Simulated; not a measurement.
Wires are cut from relaxed bulk In2Pt (Fm-3m, 22.64 Å³/atom, gap on the mesh 0.00 eV); atoms and period are relaxed, and energies count from that bulk.

Theory: DFT PBE, scalar-relativistic, plane waves, PAW.

Cutoff 420 eV, Gaussian smearing of 0.05 eV, energies at zero smearing, symmetry of each start kept, no spin polarisation.

```json
{"start": "[001] wire, 12 host atoms a period", "atoms": "12", "k mesh": "1×1×5", "excess energy (eV per host atom)": "0.731", "line energy (eV/Å)": "1.426", "period (Å)": "6.156", "gap on the mesh (eV)": "0", "highest filled level or Fermi level under vacuum (eV)": "-"}
{"start": "[001] wire, 18 host atoms a period", "atoms": "18", "k mesh": "1×1×5", "excess energy (eV per host atom)": "0.564", "line energy (eV/Å)": "1.585", "period (Å)": "6.403", "gap on the mesh (eV)": "0", "highest filled level or Fermi level under vacuum (eV)": "4.17"}
```

Spin-orbit coupling is left out, which matters for the bands of heavy elements.

Each run keeps its start's symmetry and one magnetic start, so lower states can exist.

Cost: 2 runs of about 54 core-minutes in all, on Arm Neoverse V1 (shared hosts).